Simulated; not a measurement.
A single layer of ZrSeS after relaxation:

```xyz
3
Lattice="3.7008 0.0000 0.0000 -1.8504 3.2050 0.0000 0.0000 0.0000 32.1059" Properties=species:S:1:pos:R:3 pbc="T T F"
Se    0.0000    2.1366   14.5273
Zr    1.8504    1.0683   16.1755
S     0.0000    0.0000   17.5760
```

Computed with DFT PBE+D3(BJ), scalar-relativistic, plane waves, PAW. Plane waves to 420 eV, a k mesh through Γ of 12×12×1 on the computed 3-atom cell and Gaussian smearing (0.02 eV); no spin polarisation. The sheet is isolated along c (Coulomb cut-off).

| Property | Result |
| --- | --- |
| Band gap on the sampled k points | 0.62 eV |
| Least direct gap | 1.24 eV |
| Ionisation potential from the Kohn-Sham band edge | 5.77 eV (top face), 5.80 eV (bottom face) |
| Electron affinity from the Kohn-Sham band edge | 5.14 eV (top face), 5.17 eV (bottom face) |
| Bader charges (e) | Se1 -0.93, Zr2 1.99, S3 -1.06 |

Gaps are read on the k points sampled, so a band crossing between them can be missed.

The PBE+D3(BJ) single point behind this (3 atoms in its input) needed 60 s of wall time on one thread (processor not recorded). Command: `dft run input.yaml --threads 1 --pin off --max-ram 3072MiB --backend cpu --events-out ev --progress --plain --runs-dir out`. The program was a development build.
